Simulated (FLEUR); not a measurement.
## Cr: equation of state with RPBE

The system is Cr.

```xyz
1
Lattice="-1.4844 1.4844 1.4844 1.4844 -1.4844 1.4844 1.4844 1.4844 -1.4844" Properties=species:S:1:pos:R:3 pbc="T T T"
Cr    0.0000    0.0000    0.0000
```

```
Program             : FLEUR MaX-R8.1 (later development tree)
Task                : equation of state
Functional          : RPBE
Potentials or basis : all-electron
Basis               : FLAPW
Kmax                : 4.45 1/bohr
k mesh              : 12 × 12 × 12
Occupations         : fermi-dirac, width 0.05 eV
Spin                : collinear spin, program default start
```

```yaml
Equilibrium_volume: "11.76 Å³/atom (rough: see the caveat)"
Bulk_modulus: 245 GPa (rough)
```

Energy against volume, from the lowest point:
| volume (Å³/atom) | energy (meV/atom) |
| --- | --- |
| 12.299 | 0.00 |
| 12.561 | 19.47 |
| 13.084 | 76.27 |
| 13.608 | 152.54 |
| 13.870 | 196.67 |

Caveat: the minimum lies near or beyond the end of the volumes run.
